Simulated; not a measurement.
# YGa₂: enthalpy under pressure, worked through

Level of theory: DFT PBE, scalar-relativistic, plane waves, PAW. Run with 420 eV cutoff, 12×12×10 k-mesh, Gaussian smearing of 0.10 eV, no spin polarisation.

The relaxed crystal:

```
CELL_PARAMETERS angstrom
4.21715 0.00000 0.00000
-2.10858 3.65216 0.00000
0.00000 0.00000 4.11613
ATOMIC_POSITIONS crystal
Y 0.00000 0.00000 0.00000
Ga 0.33333 0.66667 0.50000
Ga 0.66667 0.33333 0.50000
```

Cell and atoms were relaxed at each target pressure within the start's symmetry (P6/mmm), at zero temperature; other phases can be more stable under pressure. H = E + PV with P the target; E is the free energy at the smearing used, whose derivative the pressure is, per atom and counted from zero pressure. The mesh named is that at zero pressure; some other pressures ran on another.

```tsv
P (GPa)	V (Å³/atom)	E − E0 (meV)	H − H0 (meV)
0	21.132	0.0	0.0
3	20.303	7.5	387.7
8	18.653	66.0	997.3
15	17.626	138.9	1789.1
30	15.997	362.5	3357.9
60	14.072	882.8	6152.6
```

Problem. Thermodynamics gives dH/dP = V along a relaxed path. Integrate V over P by the trapezoid rule and compare with the computed enthalpies.

Solution. With 1 eV/Å³ = 160.22 GPa, each step adds the mean volume times ΔP / 160.22:
```tsv
P (GPa)	∫V dP (meV)	H − H0 (meV)	difference (meV)
3	387.9	387.7	0.2
8	995.8	997.3	-1.5
15	1788.3	1789.1	-0.8
30	3362.3	3357.9	4.3
60	6177.4	6152.6	24.8
```

The rule runs 24.8 meV high at 60 GPa. Between 3 and 8 GPa the cell collapses within the same symmetry (a 4.18 → 4.29 Å, b 4.18 → 4.29 Å, c 4.02 → 3.52 Å), so V falls steeply somewhere between these two points, and the points alone don't tell where.

Problem. At 60 GPa, how much of the enthalpy change is stored energy and how much is the PV term?

Solution. E rises by 883 meV/atom and PV is 60 × 14.072 / 160.22 = 5270 meV/atom, so PV makes 86 % of ΔH. So between rival structures at high pressure a small difference in volume can outweigh the difference in energy: 1 % of this volume is worth 52.7 meV/atom at this pressure.

Problem. What bulk modulus do the lowest pressures give, and how is the compression shared among the axes?

Solution. From the pressures that the runs reached, -3.00 GPa (22.131 Å³) and 3.00 GPa (20.303 Å³), B = −ΔP/Δln V = 6.00 / 0.0862 = 70 GPa, a mean over that range. The linear compressibilities −Δln(length)/ΔP are 3.23 along a, 3.23 along b, 7.90 along c (in TPa⁻¹). With fixed angles they add up to 1/B: 14.36 against 14.36. Softest: c, at 55 % of the volume change per axis.

Time and hardware: 7 of the runs behind this (inputs of 3 atoms) took 19 to 55 s of wall time each (median 24 s), on one thread of Intel Xeon Platinum 8488C (Sapphire Rapids), where recorded. Of these: PBE cell relaxation, 25 s. Some hosts were shared, so the times are rough. The program was a development build.
